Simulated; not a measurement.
I need a calculation of the dielectric tensor and Born charges of SrZrO₃, space group P4mm. Use the Python package of the program (0.2.0). Level of theory: PBEsol, PAW, the default cutoff (420 eV here), 4×4×4 k-points, fixed occupations.

The script reads `POSCAR`:
```text
SrZrO3
1.0
   4.17686100    0.00000000    0.00000000
   0.00000000    4.17686100    0.00000000
   0.00000000    0.00000000    4.27498800
Sr Zr O
1 1 3
Direct
   0.50000000    0.50000000    0.55898400
   0.00000000    0.00000000    0.00459900
   0.00000000    0.00000000    0.47900200
   0.50000000    0.00000000    0.95070800
   0.00000000    0.50000000    0.95070800
```

`srzro3_eps.py`
```python
'''High-frequency dielectric tensor and Born charges of SrZrO3.'''

import warnings

import dft
from ase.io import read
import numpy as np


def main() -> None:
    warnings.simplefilter('ignore', dft.DeckWarning)

    atoms = read('POSCAR', format='vasp')
    cell = dft.Crystal.from_ase(atoms)

    # an insulator: whole occupations
    base = (
        cell.calculation()
        .functional('pbesol')
        .kpoints(4, 4, 4)
        .occupations('fixed')
        .dielectric()
    )
    result = base.run()
    response = result.dielectric
    eps = np.asarray(response.eps_inf)

    print(f'mean eps_inf {np.trace(eps) / 3:.3f}, fraction of exact exchange 1/eps = {3 / np.trace(eps):.3f}')
    print(np.array2string(eps, precision=3, suppress_small=True))
    for site, z in zip(result.lattice.sites, response.zstar_e):
        print(f'{site.symbol:2s} Z* trace/3 = {np.trace(z) / 3:+.3f} e')
    print(f'charge neutrality missed by {response.zstar_sum_residual_pre_e:.4f} e before the sum rule')


if __name__ == '__main__':
    main()
```

Output of `python srzro3_eps.py`:
```text
mean eps_inf 4.541, fraction of exact exchange 1/eps = 0.220
[[ 4.573  0.    -0.   ]
 [ 0.     4.573  0.   ]
 [-0.     0.     4.477]]
Sr Z* trace/3 = +2.526 e
Zr Z* trace/3 = +5.742 e
O  Z* trace/3 = -2.680 e
O  Z* trace/3 = -2.794 e
O  Z* trace/3 = -2.794 e
charge neutrality missed by 0.0085 e before the sum rule
```

What to keep in mind:
- The run is spin-unpolarised.
- Under fixed occupations the level called the Fermi level is the highest filled one on the SCF mesh; off the mesh a filled band can lie a little above it.
- Averages over directions belong to no single polarisation, least of all in layered crystals.
- Pressure is positive in compression.
- The structure comes from a database of computed cells and needn't be a stable or known phase.
- This is the electronic (clamped-ion) response; a semilocal gap that is too small tends to raise it. The typed mesh is that of the SCF; the response is solved on denser meshes that the run picks.
- By the engine's processor time: 43 s on 1 thread of Intel(R) Xeon(R) Processor @ 2.30GHz, with other jobs on the host, peak memory 0.81 GiB.
